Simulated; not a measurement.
**In₂Au under strains and displacements**

Method: DFT PBE, scalar-relativistic, plane waves, PAW.

Settings: cutoff 420 eV, Γ-centred mesh 12×12×12 on the computed 3-atom cell, Gaussian smearing of 0.10 eV; no spin polarisation.

Reference cell:

```xyz
3
Lattice="0.0000 3.2510 3.2510 3.2510 0.0000 3.2510 3.2510 3.2510 0.0000" Properties=species:S:1:pos:R:3 pbc="T T T"
In    1.6255    1.6255    1.6255
In    4.8765    4.8765    4.8765
Au    0.0000    0.0000    0.0000
```

Each variant moves atoms of this cell by the vectors given, if any (Å), and then applies a symmetric strain (tensor components, Cartesian axes). The reference cell isn't relaxed at this level. Energies are per atom at zero smearing, counted from the lowest variant. Pressure is positive in compression.

1. strain (xx yy zz yz xz xy, %) 1.66 1.66 1.66 0.00 0.00 0.00
2. strain (xx yy zz yz xz xy, %) 3.70 3.70 3.70 0.00 0.00 0.00
3. strain (xx yy zz yz xz xy, %) -1.82 -1.82 -1.82 0.00 0.00 0.00

```csv
variant,ΔE (meV/atom),P (GPa),space group
1,4.9,2.23,Fm-3m
2,0.0,-1.06,Fm-3m
3,96.5,11.17,Fm-3m
```

Spin–orbit coupling is left out, which can shift energies with elements as heavy as these.

Run times: 3 timed runs behind this (PBE single point; inputs of 3 atoms) needed 11 to 14 s of wall time each, on one thread (processor not recorded). Launch command: `dft run input.yaml --threads 1 --pin off --max-ram 1331MiB --backend cpu --events-out ev --progress --plain --runs-dir out`. The program was a development build.
